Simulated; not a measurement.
**K2CuP: input, output and frames of a trajectory**

Theory: DFT PBE, scalar-relativistic, plane waves, PAW. Settings: plane waves to 420 eV, k-mesh 2×2×2 (shifted by 0.5, 0.5, 0.5 steps), Fermi–Dirac smearing 0.22 eV. The mesh is coarse. No spin polarisation.

16 atoms, starting at 1.10 times the perfect crystal's volume (space group Cmcm, the cell as given, not relaxed at this level); Nosé–Hoover thermostat at 2600 K, fixed cell; 17 steps of 1.5 fs. The run is short and not equilibrated.

The run converged.

Time: 2.2 min on 4 threads of Arm Neoverse V1, on a shared host, peak memory 1.3 GiB.

Command:
```bash
dft run input.yaml --threads 4 --pin off --max-ram 5120MiB --backend cpu --events-out ev --progress --plain --runs-dir out
```

Input:
```yaml
crystal:
  lattice:
    - [0.0, -7.6507634194, 0.0]
    - [5.1012305628, -3.8253817097, 5.8885708668]
    - [-5.1012305628, -3.8253817097, 5.8885708668]
  atoms:
    - { symbol: K, position: [0.01890449, 0.29341762, 0.95658238] }
    - { symbol: K, position: [0.51890449, 0.79341762, 0.45658238] }
    - { symbol: K, position: [0.01890449, 0.95658238, 0.29341762] }
    - { symbol: K, position: [0.51890449, 0.45658238, 0.79341762] }
    - { symbol: K, position: [0.48109551, 0.20658238, 0.54341762] }
    - { symbol: K, position: [0.98109551, 0.70658238, 0.04341762] }
    - { symbol: K, position: [0.48109551, 0.54341762, 0.20658238] }
    - { symbol: K, position: [0.98109551, 0.04341762, 0.70658238] }
    - { symbol: Cu, position: [0.75, 0.75, 0.75] }
    - { symbol: Cu, position: [0.25, 0.25, 0.25] }
    - { symbol: Cu, position: [0.0, 0.5, 0.5] }
    - { symbol: Cu, position: [0.5, 0.0, 0.0] }
    - { symbol: P, position: [0.10606015, 0.625, 0.625] }
    - { symbol: P, position: [0.60606015, 0.125, 0.125] }
    - { symbol: P, position: [0.39393985, 0.875, 0.875] }
    - { symbol: P, position: [0.89393985, 0.375, 0.375] }
basis:
  ecutwfc: 420
kpoints:
  mp_grid: { grid: [2, 2, 2], shift: [0.5, 0.5, 0.5] }
hamiltonian:
  xc: pbe
scf:
  occupations: { method: fermi_dirac, width: 0.2241 }
  lower_state_search: "off"
  convergence: { dr2_threshold: 1.0e-07 }
output:
  forces: true
  stress: true
md:
  timestep: 1.5
  n_steps: 17
  ensemble: nvt_nose_hoover
  temperature: 2600.0
  initial_velocities: maxwell_boltzmann
  seed: 3952
```

Output (its end):
```
...
SCF converged after 10 iterations
Free energy (F): -41829.487169 eV
Harris-Foulkes:  -41829.487169 eV  (|F-HF|=1.46e-8)
Internal energy: -41829.269562 eV  (E = F + TS)
E sigma→0 (E₀):  -41829.378365 eV
Entropy (-TS):   -0.217607 eV (-13.600 meV/atom)
Fermi energy:    6.023047 eV
--- Per-component energies (eV) ---
  E_band       = -3048.833596
  E_kinetic    = 3506.561268
  E_local      = -31980.434927  (includes V_loc(G=0)·N_el)
  E_nonlocal   = 1805.642805
  E_hartree    = 13861.528573
  E_xc         = -1679.344844
  E_vxc        = -2015.858389  (∫ρ·V_xc dr)
  E_paw        = -15193.667938  (= ΣΔE_a)
  E_vpaw       = -2087.812928  (= ΣTr[D̂ρ^β])
  E_aug_tail   = 0.001127  (compensation charges beyond the density's cutoff)
  E_ewald      = -12149.555625
  E_smearing   = -0.217607  (= −TS)
  E_closure    = 0.000000  (closes the sum)
  Σ components = -41829.487169   (vs F -41829.487169, Δ=0.00e0)
--- Forces (eV/Å), atoms counted from 1 ---
  atom   1  K     -0.00115896    -0.19657004    -0.38252891
  atom   2  K      0.02443493    -0.05381829    -0.19786012
  atom   3  K      0.06683523    -0.46351066    -0.26387168
  atom   4  K      0.49489337    -0.06119021    -0.13765988
  atom   5  K     -0.47339796     0.25484462     0.39262377
  atom   6  K      0.15220802     0.08092434     0.00544152
  atom   7  K      0.40400942     0.15140809     0.38712832
  atom   8  K      0.66780421    -0.39188365     1.18233947
  atom   9  Cu    -0.40930558    -0.24717785     0.68578711
  atom  10  Cu     0.18080340     1.04416801     1.00079790
  atom  11  Cu     0.34465196    -0.42044479     0.61727124
  atom  12  Cu    -0.17462506     0.14354743     0.28735791
  atom  13  P     -0.91110101     1.18287109    -2.32327737
  atom  14  P     -0.04159594    -0.63166105    -0.60039262
  atom  15  P     -0.12816152    -0.14236036    -0.09273698
  atom  16  P     -0.19629876    -0.24912502    -0.56048098
  max |Σ_I F_I| component: 6.13e-5 eV/Å
--- Stress (GPa, compression-positive) ---
       -0.917580       0.061926       0.255550
        0.061926      -0.997800       0.513403
        0.255550       0.513403      -0.237810
  P = ⅓ Tr σ = -0.7177 GPa (-7.177 kbar)
--- MD trajectory: 17 steps, t = 0.0 → 25.5 fs ---
  final state: T = 1769.0 K   F+E_penalty+E_count = -41829.48716861 eV   E_kin = 3.429933 eV
  conserved energy: peak-to-peak 1.005e-3 eV (6.283e-5 eV/atom) over 25.5 fs
```

Frames along the run (Å, eV/Å; dE is the potential energy from the first frame):

```xyz
16
Lattice="0.000 -7.651 0.000 5.101 -3.825 5.889 -5.101 -3.825 5.889" Properties=species:S:1:pos:R:3:forces:R:3 pbc="T T T" time_fs=0.00 dE_eV=0.0000 T_K=2600
K    -3.383   -4.926    7.361    0.015   -0.048   -0.001
K     1.718   -8.752    7.361    0.015   -0.048   -0.001
K     3.383   -4.926    7.361   -0.015   -0.048   -0.001
K    -1.718   -8.752    7.361   -0.015   -0.048   -0.001
K    -1.718   -6.550    4.416   -0.015    0.048    0.001
K     3.383  -10.375    4.416   -0.015    0.048    0.001
K     1.718   -6.550    4.416    0.015    0.048    0.001
K    -3.383  -10.375    4.416    0.015    0.048    0.001
Cu    0.000  -11.476    8.833    0.000    0.000    0.000
Cu    0.000   -3.825    2.944    0.000    0.000    0.000
Cu    0.000   -3.825    5.889    0.000    0.000    0.000
Cu    0.000   -3.825    0.000    0.000    0.000    0.000
P     0.000   -5.593    7.361    0.000    0.428   -0.003
P     0.000   -5.593    1.472    0.000    0.428   -0.003
P     0.000   -9.708   10.305    0.000   -0.428    0.003
P     0.000   -9.708    4.416    0.000   -0.428    0.003
16
Lattice="0.000 -7.651 0.000 5.101 -3.825 5.889 -5.101 -3.825 5.889" Properties=species:S:1:pos:R:3:forces:R:3 pbc="T T T" time_fs=1.50 dE_eV=0.0139 T_K=2593
K    -3.374   -4.922    7.371    0.013   -0.059   -0.026
K     1.711   -8.746    7.368    0.007   -0.045   -0.006
K     3.379   -4.912    7.370   -0.004   -0.074   -0.019
K    -1.743   -8.739    7.364    0.014   -0.053   -0.007
K    -1.702   -6.556    4.405   -0.039    0.064    0.026
K     3.377  -10.383    4.427   -0.003    0.054    0.001
K     1.715   -6.557    4.409    0.039    0.057    0.029
K    -3.388  -10.372    4.407    0.020    0.035    0.019
Cu    0.015  -11.468    8.820   -0.022    0.013    0.074
Cu   -0.007   -3.833    2.937    0.013    0.066    0.063
Cu   -0.008   -3.826    5.894    0.023   -0.102    0.108
Cu    0.006   -3.828   -0.011   -0.010    0.022    0.017
P     0.011   -5.611    7.400   -0.022    0.515   -0.214
P    -0.007   -5.589    1.469    0.002    0.374   -0.028
P     0.013   -9.707   10.302   -0.014   -0.424   -0.004
P     0.002   -9.715    4.423   -0.016   -0.445   -0.033
16
Lattice="0.000 -7.651 0.000 5.101 -3.825 5.889 -5.101 -3.825 5.889" Properties=species:S:1:pos:R:3:forces:R:3 pbc="T T T" time_fs=4.50 dE_eV=0.0846 T_K=2556
K    -3.355   -4.914    7.390    0.009   -0.080   -0.077
K     1.698   -8.735    7.381   -0.005   -0.039   -0.018
K     3.370   -4.884    7.388    0.015   -0.125   -0.054
K    -1.794   -8.713    7.371    0.074   -0.061   -0.021
K    -1.669   -6.570    4.381   -0.090    0.095    0.075
K     3.364  -10.399    4.449    0.020    0.064    0.002
K     1.709   -6.571    4.394    0.086    0.072    0.084
K    -3.399  -10.364    4.388    0.038    0.007    0.069
Cu    0.046  -11.453    8.794   -0.067    0.041    0.211
Cu   -0.022   -3.847    2.921    0.038    0.201    0.191
Cu   -0.024   -3.827    5.904    0.073   -0.249    0.278
Cu    0.019   -3.832   -0.032   -0.029    0.063    0.050
P     0.032   -5.645    7.477   -0.077    0.632   -0.583
P    -0.020   -5.580    1.462    0.004    0.255   -0.086
P     0.039   -9.706   10.296   -0.040   -0.410   -0.017
P     0.006   -9.730    4.435   -0.048   -0.464   -0.105
16
Lattice="0.000 -7.651 0.000 5.101 -3.825 5.889 -5.101 -3.825 5.889" Properties=species:S:1:pos:R:3:forces:R:3 pbc="T T T" time_fs=6.00 dE_eV=0.1394 T_K=2528
K    -3.346   -4.910    7.400    0.007   -0.091   -0.102
K     1.691   -8.730    7.388   -0.010   -0.037   -0.025
K     3.366   -4.870    7.397    0.023   -0.151   -0.071
K    -1.819   -8.700    7.375    0.104   -0.064   -0.028
K    -1.653   -6.576    4.370   -0.116    0.109    0.099
K     3.358  -10.407    4.460    0.031    0.068    0.004
K     1.706   -6.578    4.387    0.110    0.080    0.110
K    -3.404  -10.361    4.378    0.052   -0.009    0.101
Cu    0.061  -11.445    8.782   -0.089    0.052    0.273
Cu   -0.029   -3.854    2.914    0.051    0.271    0.257
Cu   -0.032   -3.827    5.910    0.098   -0.299    0.345
Cu    0.025   -3.834   -0.043   -0.039    0.081    0.066
P     0.042   -5.662    7.516   -0.110    0.669   -0.744
P    -0.026   -5.575    1.459    0.004    0.190   -0.119
P     0.052   -9.706   10.293   -0.052   -0.401   -0.024
P     0.008   -9.738    4.441   -0.064   -0.467   -0.142
16
Lattice="0.000 -7.651 0.000 5.101 -3.825 5.889 -5.101 -3.825 5.889" Properties=species:S:1:pos:R:3:forces:R:3 pbc="T T T" time_fs=7.50 dE_eV=0.2057 T_K=2494
K    -3.336   -4.906    7.409    0.006   -0.101   -0.126
K     1.684   -8.725    7.395   -0.014   -0.036   -0.033
K     3.362   -4.856    7.406    0.030   -0.176   -0.087
K    -1.844   -8.687    7.378    0.134   -0.067   -0.036
K    -1.637   -6.583    4.358   -0.143    0.122    0.122
K     3.352  -10.415    4.471    0.042    0.071    0.006
K     1.702   -6.585    4.379    0.133    0.086    0.136
K    -3.410  -10.357    4.369    0.069   -0.027    0.140
Cu    0.076  -11.437    8.769   -0.112    0.061    0.330
Cu   -0.036   -3.861    2.907    0.063    0.341    0.323
Cu   -0.040   -3.828    5.915    0.123   -0.337    0.401
Cu    0.031   -3.836   -0.054   -0.048    0.097    0.083
P     0.053   -5.678    7.553   -0.146    0.698   -0.893
P    -0.033   -5.571    1.456    0.003    0.123   -0.155
P     0.065   -9.706   10.290   -0.063   -0.390   -0.031
P     0.010   -9.747    4.447   -0.078   -0.466   -0.179
16
Lattice="0.000 -7.651 0.000 5.101 -3.825 5.889 -5.101 -3.825 5.889" Properties=species:S:1:pos:R:3:forces:R:3 pbc="T T T" time_fs=10.50 dE_eV=0.3697 T_K=2410
K    -3.318   -4.898    7.429    0.004   -0.120   -0.174
K     1.670   -8.714    7.408   -0.018   -0.034   -0.052
K     3.353   -4.828    7.423    0.042   -0.225   -0.119
K    -1.893   -8.662    7.385    0.195   -0.070   -0.053
K    -1.605   -6.596    4.336   -0.199    0.147    0.167
K     3.340  -10.430    4.493    0.063    0.076    0.010
K     1.697   -6.598    4.365    0.181    0.099    0.184
K    -3.420  -10.350    4.351    0.116   -0.068    0.237
Cu    0.106  -11.422    8.744   -0.158    0.066    0.428
Cu   -0.051   -3.875    2.892    0.088    0.482    0.457
Cu   -0.055   -3.829    5.927    0.170   -0.386    0.488
Cu    0.044   -3.840   -0.076   -0.067    0.125    0.116
P     0.073   -5.709    7.627   -0.230    0.743   -1.159
P    -0.046   -5.561    1.449    0.001   -0.019   -0.233
P     0.091   -9.707   10.284   -0.082   -0.363   -0.044
P     0.013   -9.764    4.458   -0.106   -0.452   -0.252
16
Lattice="0.000 -7.651 0.000 5.101 -3.825 5.889 -5.101 -3.825 5.889" Properties=species:S:1:pos:R:3:forces:R:3 pbc="T T T" time_fs=12.00 dE_eV=0.4659 T_K=2361
K    -3.308   -4.894    7.438    0.003   -0.129   -0.197
K     1.663   -8.708    7.415   -0.018   -0.035   -0.063
K     3.349   -4.815    7.432    0.047   -0.249   -0.135
K    -1.918   -8.649    7.388    0.225   -0.071   -0.062
K    -1.589   -6.602    4.324   -0.227    0.159    0.189
K     3.334  -10.438    4.503    0.072    0.078    0.012
K     1.694   -6.605    4.358    0.204    0.105    0.208
K    -3.425  -10.346    4.341    0.147   -0.091    0.297
Cu    0.121  -11.414    8.732   -0.181    0.060    0.469
Cu   -0.058   -3.882    2.885    0.099    0.553    0.523
Cu   -0.063   -3.830    5.933    0.193   -0.401    0.520
Cu    0.050   -3.842   -0.086   -0.076    0.137    0.133
P     0.083   -5.723    7.663   -0.278    0.766   -1.281
P    -0.052   -5.556    1.445   -0.002   -0.092   -0.275
P     0.104   -9.708   10.281   -0.091   -0.348   -0.051
P     0.015   -9.773    4.464   -0.118   -0.440   -0.288
16
Lattice="0.000 -7.651 0.000 5.101 -3.825 5.889 -5.101 -3.825 5.889" Properties=species:S:1:pos:R:3:forces:R:3 pbc="T T T" time_fs=13.50 dE_eV=0.5706 T_K=2307
K    -3.299   -4.890    7.447    0.003   -0.138   -0.220
K     1.656   -8.703    7.422   -0.018   -0.035   -0.075
K     3.345   -4.801    7.441    0.051   -0.274   -0.150
K    -1.943   -8.637    7.392    0.255   -0.071   -0.070
K    -1.573   -6.608    4.313   -0.255    0.170    0.212
K     3.328  -10.445    4.514    0.082    0.079    0.014
K     1.691   -6.612    4.351    0.227    0.110    0.230
K    -3.431  -10.343    4.333    0.183   -0.117    0.365
Cu    0.136  -11.406    8.720   -0.205    0.048    0.505
Cu   -0.065   -3.888    2.878    0.111    0.622    0.589
Cu   -0.071   -3.831    5.939    0.214   -0.411    0.547
Cu    0.056   -3.844   -0.097   -0.086    0.146    0.150
P     0.093   -5.737    7.697   -0.330    0.791   -1.398
P    -0.059   -5.551    1.441   -0.004   -0.166   -0.318
P     0.117   -9.709   10.277   -0.098   -0.330   -0.057
P     0.016   -9.783    4.469   -0.130   -0.426   -0.324
16
Lattice="0.000 -7.651 0.000 5.101 -3.825 5.889 -5.101 -3.825 5.889" Properties=species:S:1:pos:R:3:forces:R:3 pbc="T T T" time_fs=15.00 dE_eV=0.6833 T_K=2249
K    -3.290   -4.886    7.456    0.002   -0.146   -0.242
K     1.649   -8.698    7.428   -0.016   -0.036   -0.087
K     3.341   -4.788    7.449    0.054   -0.298   -0.165
K    -1.967   -8.624    7.395    0.286   -0.071   -0.079
K    -1.557   -6.614    4.302   -0.283    0.181    0.234
K     3.322  -10.453    4.525    0.091    0.080    0.015
K     1.688   -6.618    4.344    0.250    0.115    0.252
K    -3.436  -10.339    4.324    0.225   -0.145    0.441
Cu    0.151  -11.398    8.708   -0.229    0.030    0.537
Cu   -0.072   -3.895    2.872    0.121    0.691    0.654
Cu   -0.078   -3.833    5.946    0.234   -0.417    0.569
Cu    0.063   -3.846   -0.107   -0.096    0.153    0.167
P     0.103   -5.751    7.731   -0.387    0.821   -1.512
P    -0.066   -5.546    1.437   -0.008   -0.238   -0.362
P     0.130   -9.710   10.274   -0.105   -0.312   -0.064
P     0.018   -9.793    4.474   -0.141   -0.409   -0.358
16
Lattice="0.000 -7.651 0.000 5.101 -3.825 5.889 -5.101 -3.825 5.889" Properties=species:S:1:pos:R:3:forces:R:3 pbc="T T T" time_fs=18.00 dE_eV=0.9297 T_K=2124
K    -3.271   -4.879    7.474    0.001   -0.162   -0.285
K     1.635   -8.687    7.442   -0.009   -0.040   -0.115
K     3.333   -4.762    7.466    0.060   -0.346   -0.194
K    -2.015   -8.599    7.401    0.347   -0.069   -0.097
K    -1.527   -6.626    4.280   -0.339    0.203    0.279
K     3.310  -10.468    4.547    0.109    0.081    0.017
K     1.684   -6.631    4.331    0.296    0.126    0.294
K    -3.445  -10.332    4.307    0.326   -0.207    0.619
Cu    0.180  -11.382    8.685   -0.279   -0.025    0.589
Cu   -0.086   -3.906    2.859    0.141    0.818    0.777
Cu   -0.093   -3.836    5.959    0.270   -0.423    0.600
Cu    0.075   -3.849   -0.128   -0.116    0.161    0.201
P     0.121   -5.776    7.795   -0.515    0.898   -1.739
P    -0.079   -5.537    1.427   -0.016   -0.377   -0.447
P     0.155   -9.713   10.268   -0.116   -0.270   -0.075
P     0.021   -9.814    4.484   -0.160   -0.368   -0.425
16
Lattice="0.000 -7.651 0.000 5.101 -3.825 5.889 -5.101 -3.825 5.889" Properties=species:S:1:pos:R:3:forces:R:3 pbc="T T T" time_fs=19.50 dE_eV=1.0620 T_K=2056
K    -3.262   -4.875    7.483    0.001   -0.170   -0.306
K     1.628   -8.682    7.448   -0.004   -0.042   -0.130
K     3.329   -4.749    7.474    0.062   -0.369   -0.209
K    -2.039   -8.586    7.404    0.377   -0.068   -0.106
K    -1.512   -6.632    4.270   -0.367    0.213    0.302
K     3.304  -10.476    4.558    0.118    0.081    0.016
K     1.682   -6.638    4.325    0.318    0.131    0.314
K    -3.450  -10.329    4.299    0.385   -0.241    0.720
Cu    0.195  -11.374    8.674   -0.304   -0.062    0.611
Cu   -0.093   -3.912    2.853    0.151    0.876    0.833
Cu   -0.100   -3.837    5.966    0.287   -0.424    0.610
Cu    0.081   -3.851   -0.139   -0.127    0.162    0.218
P     0.130   -5.788    7.825   -0.587    0.945   -1.853
P    -0.085   -5.533    1.422   -0.021   -0.440   -0.486
P     0.168   -9.715   10.264   -0.120   -0.247   -0.080
P     0.022   -9.824    4.488   -0.169   -0.346   -0.456
16
Lattice="0.000 -7.651 0.000 5.101 -3.825 5.889 -5.101 -3.825 5.889" Properties=species:S:1:pos:R:3:forces:R:3 pbc="T T T" time_fs=21.00 dE_eV=1.1992 T_K=1986
K    -3.252   -4.872    7.492    0.001   -0.177   -0.326
K     1.621   -8.677    7.454    0.001   -0.045   -0.146
K     3.325   -4.736    7.482    0.064   -0.393   -0.223
K    -2.063   -8.574    7.408    0.407   -0.067   -0.115
K    -1.497   -6.638    4.259   -0.394    0.224    0.325
K     3.299  -10.483    4.569    0.127    0.081    0.015
K     1.680   -6.644    4.318    0.340    0.136    0.334
K    -3.454  -10.326    4.292    0.450   -0.277    0.829
Cu    0.209  -11.366    8.663   -0.330   -0.103    0.631
Cu   -0.100   -3.917    2.848    0.159    0.929    0.884
Cu   -0.108   -3.839    5.973    0.303   -0.424    0.616
Cu    0.087   -3.852   -0.149   -0.138    0.160    0.236
P     0.138   -5.799    7.854   -0.663    0.998   -1.969
P    -0.092   -5.529    1.417   -0.026   -0.499   -0.522
P     0.180   -9.717   10.261   -0.123   -0.222   -0.084
P     0.023   -9.835    4.492   -0.177   -0.322   -0.485
16
Lattice="0.000 -7.651 0.000 5.101 -3.825 5.889 -5.101 -3.825 5.889" Properties=species:S:1:pos:R:3:forces:R:3 pbc="T T T" time_fs=24.00 dE_eV=1.4841 T_K=1842
K    -3.234   -4.866    7.508    0.000   -0.190   -0.364
K     1.607   -8.667    7.467    0.016   -0.051   -0.180
K     3.317   -4.712    7.498    0.066   -0.440   -0.250
K    -2.110   -8.549    7.414    0.466   -0.063   -0.130
K    -1.467   -6.649    4.239   -0.448    0.244    0.370
K     3.287  -10.498    4.591    0.144    0.081    0.010
K     1.676   -6.656    4.307    0.383    0.146    0.370
K    -3.462  -10.321    4.278    0.592   -0.353    1.061
Cu    0.238  -11.351    8.641   -0.383   -0.197    0.668
Cu   -0.114   -3.926    2.837    0.174    1.014    0.969
Cu   -0.122   -3.843    5.988    0.332   -0.422    0.620
Cu    0.099   -3.855   -0.170   -0.162    0.151    0.270
P     0.154   -5.819    7.908   -0.826    1.118   -2.205
P    -0.105   -5.522    1.405   -0.036   -0.595   -0.580
P     0.205   -9.722   10.254   -0.127   -0.170   -0.091
P     0.024   -9.858    4.499   -0.190   -0.274   -0.538
16
Lattice="0.000 -7.651 0.000 5.101 -3.825 5.889 -5.101 -3.825 5.889" Properties=species:S:1:pos:R:3:forces:R:3 pbc="T T T" time_fs=25.50 dE_eV=1.6292 T_K=1769
K    -3.224   -4.863    7.516   -0.001   -0.197   -0.383
K     1.600   -8.661    7.473    0.024   -0.054   -0.198
K     3.313   -4.700    7.506    0.067   -0.464   -0.264
K    -2.133   -8.537    7.416    0.495   -0.061   -0.138
K    -1.453   -6.654    4.229   -0.473    0.255    0.393
K     3.282  -10.505    4.602    0.152    0.081    0.005
K     1.675   -6.662    4.301    0.404    0.151    0.387
K    -3.465  -10.318    4.273    0.668   -0.392    1.182
Cu    0.252  -11.343    8.631   -0.409   -0.247    0.686
Cu   -0.120   -3.931    2.833    0.181    1.044    1.001
Cu   -0.129   -3.846    5.996    0.345   -0.420    0.617
Cu    0.105   -3.857   -0.180   -0.175    0.144    0.287
P     0.160   -5.827    7.933   -0.911    1.183   -2.323
P    -0.112   -5.519    1.398   -0.042   -0.632   -0.600
P     0.217   -9.725   10.250   -0.128   -0.142   -0.093
P     0.025   -9.869    4.502   -0.196   -0.249   -0.560
```